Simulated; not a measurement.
Runs of the program on Ni3Pt. Symmetry: I4/mmm, No. 139, tetragonal system. Conventional cell: a = 3.630 Å, b = 3.630 Å, c = 7.207 Å, α = 90.00°, β = 90.00°, γ = 90.00°. Around Pt (site symmetry 4/mmm) lie 12 Ni at 2.56 to 2.57 Å. Ni (site symmetry 4/mmm) has 8 Ni at 2.56 Å and 4 Pt at 2.57 Å as nearest neighbours. Around Ni (site symmetry -4m2) lie 4 Pt at 2.56 Å and 8 Ni at 2.56 to 2.57 Å. The cell comes from a database or a generator and needn't be the stable form of this composition.

| task | level | cutoff (eV) | basis error allowed | pressure (GPa) | moment (μB) |
| --- | --- | --- | --- | --- | --- |
| single point | PBEsol | 309 | 0.001 eV/atom | -4.1 | 2.38 |
| band structure | PBEsol | 286 | 0.002 eV/atom | -4.1 | 2.38 |
| band structure | LDA | 286 | 0.002 eV/atom | -11.3 | 2.26 |
| band structure | r2SCAN | 286 | 0.002 eV/atom | (a) | 2.84 |

Alike in all rows: potentials or basis all-electron LAPW, scalar-relativistic; spin collinear, ferromagnetic start; cell as given; k mesh 10 × 10 × 10; smearing fermi-dirac 0.05 eV.

Q: Fill in the values left out.

A: (a) 0.2.

Not every run made on this cell is shown here.

Wall times with 4 atoms in the input: LDA band structure, 72 s; PBEsol band structure, 76 s; r2SCAN band structure, 1.7 min; PBEsol single point, 1.8 min. They ran on 4 threads of Arm Neoverse V1 or Arm Neoverse V2. This isn't a like-for-like benchmark. The hosts were shared, and the program was a development build.
